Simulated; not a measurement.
Crystal: YSi2Ni2.

```
Y Ni Si
1.0
    -1.97950    1.97950    4.77500
     1.97950   -1.97950    4.77500
     1.97950    1.97950   -4.77500
Y Ni Si
1 2 2
Direct
  0.00067 0.97520 0.98105
  0.25177 0.75535 0.50014
  0.73825 0.25672 0.49848
  0.62142 0.63819 0.00547
  0.36561 0.37454 0.99436
```

The cell isn't the ideal one: atoms moved at random, drawn with an rms of 0.05 Å.

Below is the output of the program for this cell. Logs are shortened: lines on timing, memory, paths and dates and some standing lists are left out, and cuts for length are marked.

```text
Warning: RAYON_NUM_THREADS=2 ignored (pool sized by the plan → 2); use --threads N
Engine: dft, aarch64-unknown-linux-gnu
Pseudopotentials: kind: paw
Pseudopotential: Y, paw, valence charge 11, recommended cutoff 420 eV (normal), Y.paw
Pseudopotential: Ni, paw, valence charge 18, recommended cutoff 420 eV (normal), Ni.paw
Pseudopotential: Si, paw, valence charge 4, recommended cutoff 420 eV (normal), Si.paw
Functional definition: PBE
  parameter kappa = 0.804
  parameter beta = 0.06672455060314922
  exchange = pbe_x(kappa = kappa, mu = beta*pi^2/3)
  correlation = pbe_c(beta = beta)
Crystal: 5 atoms, lattice volume = 74.842 Å³
Basis set: ecut = 420 eV, 1491 PW (Γ), exchange–correlation on 80×80×80 points (8 copies of the dense FFT grid, shifted against one another)
Bands: 35, of which v1, the nominal top of the filled ones, is band 28 counted from 1 (27 counted from 0)
Symmetry: 1 space group operations
Space group: P1 (ITA 1), of the structure as read, at distance tolerance 4.2e-5 Å
Magnetic group: BNS 1.1 (UNI 1), of the structure as read, at distance tolerance 4.2e-5 Å
k-points: 365 of 729 (time reversal used)
Non-local potential: Y, projectors of the file, l = 0: 3, l = 1: 2, l = 2: 2, l = 3: 1
Non-local potential: Ni, projectors of the file, l = 0: 3, l = 1: 2, l = 2: 3, l = 3: 1
Non-local potential: Si, projectors of the file, l = 0: 2, l = 1: 2, l = 2: 2
PAW form: soft (Blöchl's): semilocal exchange-correlation on the pseudo side does not see the compensation charge
PAW one-centre angular grid: Y, 590 points (default); XC on 64 Gauss nodes
[... 27 lines left out ...]
SCF converged after 15 iterations
Magnetization: 0.0000 μB (27.5000 up, 27.5000 down)
Absolute magnetization: 0.0000 μB (∫|ρ↑−ρ↓|, with the PAW one-centre terms)
Spin contamination: 0.0000 ħ² per cell (⟨S²⟩ above its minimum at these occupations)
Per-site moments (μB) at R_I (Å): [(5.035810799290574e-7, 1.2182466706587551), (1.6761691755625604e-6, 0.9420910339938375), (1.8213359670677232e-6, 0.9421386728678687), (2.975929347806941e-7, 0.9421386728678687), (2.825558746259689e-7, 0.9420910339938375)]
Free energy (F): -16803.998278 eV
Harris-Foulkes:  -16803.998278 eV  (|F-HF|=3.86e-9)
Internal energy: -16803.971987 eV  (E = F + TS)
E sigma→0 (E₀):  -16803.985132 eV
Entropy (-TS):   -0.026291 eV (-5.258 meV/atom)
Fermi energy:    13.343106 eV
--- Per-component energies (eV) ---
  E_band       = -760.856495
  E_kinetic    = 961.199684
  E_local      = -10218.429406  (includes V_loc(G=0)·N_el)
  E_nonlocal   = 1371.336315
  E_hartree    = 4377.933830
  E_xc         = -458.549503
  E_vxc        = -518.349452  (∫ρ·V_xc dr)
  E_paw        = -7112.157618  (= ΣΔE_a)
  E_vpaw       = -1112.474471  (= ΣTr[D̂ρ^β])
  E_aug_tail   = 0.000963  (compensation charges beyond the density's cutoff)
  E_ewald      = -5725.306252
  E_smearing   = -0.026291  (= −TS)
  E_closure    = -0.000000  (closes the sum)
  Σ components = -16803.998278   (vs F -16803.998278, Δ=0.00e0)
--- Forces (eV/Å), atoms counted from 1 ---
  atom   1  Y      0.76494676    -0.26968949     0.18582851
  atom   2  Ni    -0.03508362    -0.10222250    -0.30616044
  atom   3  Ni    -0.04259050     0.12946383     0.06109367
  atom   4  Si    -0.45324769     0.18139600     0.02753788
  atom   5  Si    -0.23402800     0.06105356     0.03170048
  max |Σ_I F_I| component: 3.05e-6 eV/Å
--- Stress (GPa, compression-positive) ---
        1.800926      -0.228896       0.122893
       -0.228896       0.970568      -0.395331
        0.122893      -0.395331       0.824459
  P = ⅓ Tr σ = 1.1987 GPa (11.987 kbar)
--- Band table (eV; the first three rows and the last of 730) ---
  k-point 0 ↑: bands = ["-89.9561", "-89.9518", "-50.3860", "-50.3682", "-50.3635", "-50.3562", "-50.3468", "-50.3281", "-28.7011", "-8.7732", "-8.7130", "-8.7081", "2.3428", "6.7883", "7.6949", "9.9463", "10.0066", "10.3079", "10.7839", "11.0573", "11.0798", "11.5447", "11.7928", "11.9205", "12.0984", "12.1296", "12.5278", "12.8600", "15.0681", "15.2025", "16.4669", "16.8208", "17.8563", "17.9971", "18.5551"]
  k-point 1 ↑: bands = ["-89.9558", "-89.9520", "-50.3845", "-50.3682", "-50.3633", "-50.3561", "-50.3471", "-50.3295", "-28.6994", "-8.7695", "-8.7304", "-8.7250", "2.5737", "6.7294", "7.8751", "9.6665", "10.0193", "10.4118", "10.5364", "10.6417", "11.3949", "11.5072", "11.7611", "11.8028", "11.8473", "12.0574", "12.7124", "12.7916", "14.0673", "15.6521", "17.0728", "17.2819", "17.7580", "18.1610", "19.1409"]
  k-point 2 ↑: bands = ["-89.9552", "-89.9526", "-50.3821", "-50.3700", "-50.3633", "-50.3560", "-50.3458", "-50.3319", "-28.6952", "-8.7741", "-8.7630", "-8.7601", "3.1821", "6.6308", "8.1073", "9.3109", "9.4709", "10.1283", "10.5545", "10.6154", "11.4079", "11.5736", "11.6293", "11.6626", "11.7198", "11.8858", "12.4820", "12.9078", "13.3487", "16.7871", "17.1069", "17.5478", "18.0208", "18.3052", "18.7445"]
  k-point 364 ↓: bands = ["-89.9548", "-89.9530", "-50.3814", "-50.3717", "-50.3623", "-50.3573", "-50.3434", "-50.3332", "-28.6927", "-8.8212", "-8.7612", "-8.7562", "3.7234", "6.0715", "8.4465", "8.9366", "9.5251", "10.2172", "10.4998", "10.6378", "11.1780", "11.2548", "11.3913", "11.5291", "11.6668", "12.0090", "12.6501", "13.1368", "13.6528", "16.2569", "17.1226", "17.4979", "17.7544", "18.2539", "18.8444"]
```

Question: Write the input and the command behind it.

Answer: Single point with PBE, collinear spin, ferromagnetic start. The files as run (others can give the same):

input.yaml
```yaml
crystal:
  lattice:
    - [-1.9795, 1.9795, 4.775]
    - [1.9795, -1.9795, 4.775]
    - [1.9795, 1.9795, -4.775]
  atoms:
    - { symbol: "Y", position: [0.00067, -0.024804, -0.018953] }
    - { symbol: Ni, position: [0.251772, 0.755346, 0.500141], spin: 1.0 }
    - { symbol: Ni, position: [0.738251, 0.256721, 0.498479], spin: 1.0 }
    - { symbol: Si, position: [0.621418, 0.638192, 0.005472] }
    - { symbol: Si, position: [0.365607, 0.374544, -0.005641] }
hamiltonian:
  xc: pbe
  pseudopotentials: { kind: paw }
magnetization:
  spin_polarized: true
kpoints:
  mp_grid: { grid: [9, 9, 9] }
scf:
  occupations: { method: fermi_dirac, width: 0.05 }
output:
  forces: true
  stress: true
  eigenvalues: true
```

Potentials or basis: built-in PAW.
Command:
```bash
$ dft run input.yaml --threads 2 --pin off --max-ram 5120MiB --backend cpu --events-out ev --progress --plain --runs-dir out
```

Caveat: the starting moments weren't kept.

The PBE single point behind this (5 atoms in its input) needed 3.6 min of wall time on 2 threads of Arm Neoverse V1, with a peak memory of 1.5 GiB. The host was shared with other jobs. The program was a development build.
